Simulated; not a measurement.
# P2W: further runs on the relaxed cell

One table from this session's results is given with a row withheld; the runs are named, their logs left out.

Computed with an electronic-structure code (DFT PBEsol, scalar-relativistic, plane waves, PAW, unless a step's input says otherwise).

1 further run of the same task is left out (set aside as unsound or not needed). Runs told in other sessions of the task aren't counted.

**The starting structure**

It takes space group C2/m (No. 12, monoclinic). Conventional cell: a = 8.456 Å, b = 3.147 Å, c = 7.450 Å, α = 90.00°, β = 119.23°, γ = 90.00°. Around P (site symmetry m) lie 1 P at 2.19 Å and 3 W at 2.45 to 2.47 Å. P (site symmetry m) has 5 W at 2.49 to 2.62 Å in its first shell of neighbours. Around W (site symmetry m) lie 8 P at 2.45 to 2.62 Å.

As a file:

```xyz
6
Lattice="4.2282 -1.5736 0.0016 4.2282 1.5736 0.0016 -3.6401 0.0000 6.5005" Properties=species:S:1:pos:R:3 pbc="T T T"
P     1.0822    0.0000    0.1604
P     3.7342    0.0000    6.3433
P     3.6303    0.0000    2.5983
P     1.1860    0.0000    3.9054
W     6.0542    0.0000    1.9126
W    -1.2379    0.0000    4.5911
```

This cell was relaxed beforehand with the same method: volume 14.42 Å³/atom, gap on the mesh none (metal).

Set-up of the first run:

input.yaml

```yaml
crystal:
  lattice:
    - [4.1855136652, -1.5577051877, 0.0015988518]
    - [4.1855136652, 1.5577051877, 0.0015988518]
    - [-3.6033377717, 0.0, 6.4348309601]
  atoms:
    - { symbol: P, position: [0.1385640608, 0.1385640608, 0.0246066324] }
    - { symbol: P, position: [0.8614359392, 0.8614359392, 0.9753933676] }
    - { symbol: P, position: [0.6012281437, 0.6012281437, 0.3994160832] }
    - { symbol: P, position: [0.3987718563, 0.3987718563, 0.6005839168] }
    - { symbol: W, position: [0.8424010769, 0.8424010769, 0.2938110993] }
    - { symbol: W, position: [0.1575989231, 0.1575989231, 0.7061889007] }
basis:
  ecutwfc: 420
kpoints:
  mp_grid: { grid: [12, 12, 6] }
hamiltonian:
  xc: pbesol
scf:
  occupations: { method: gaussian, width: 0.1 }
output:
  forces: true
  stress: true
  eigenvalues: true
relax:
  adjacent_minimum: "off"
  f_tol: 0.01
  max_steps: 30
  cell: { stress_tol: 0.1, fix: [volume] }
```

Launch:

```bash
$ dft run input.yaml --threads 1 --pin off --max-ram 2560MiB --backend cpu --events-out ev --progress --plain --runs-dir out
```

Among the steps run: Volume × 0.97; Point at V/V0 = 1.03; Point at V/V0 = 0.94; Point at V/V0 = 1.06; The cell scaled to 0.91 of its volume; The cell scaled to 1.10 of its volume; Point at V/V0 = 0.88.

One of the session's tables, all rows but one given; the rest of the session is left out.

It belongs to the step «Energy against volume». 

| volume (Å³/atom) | energy above the lowest point (meV/atom) | pressure (GPa) |
| --- | --- | --- |
| 12.690 | 166.1 | 34.45 |
| 13.122 | 88.0 | 23.68 |
| 13.555 | 36.9 | 14.49 |
| 13.988 | ? | ? |
| 14.420 | 0.0 | -0.01 |
| 14.853 | 7.9 | -5.65 |
| 15.285 | 29.9 | -10.43 |
| 15.862 | 77.3 | -15.65 |

**Question.** Estimate the row for volume (Å³/atom) = 13.988.

Worked estimate for «energy above the lowest point (meV/atom)». A straight line through the neighbours (13.555, 36.9) and (14.420, 0.0) gives 36.9 + (0.0 − 36.9) × (13.988 − 13.555) / (14.420 − 13.555) = 18.4; a parabola fitted to 4 rows on both sides gives 8.6.

**Answer.** energy above the lowest point (meV/atom): 8.7; pressure (GPa): 6.66. In «energy above the lowest point (meV/atom)» the line misses by +9.7 and the parabola by -0.1.

Wall time of the runs with 6 atoms in the input, where recorded: PBEsol fixed-volume relaxation (7 runs), 2.6 to 3.7 min each; PBEsol cell relaxation, 5.1 min. They ran on one thread of Arm Neoverse V1. Each time covers all that its run computed. The hosts were shared, and the program was a development build.
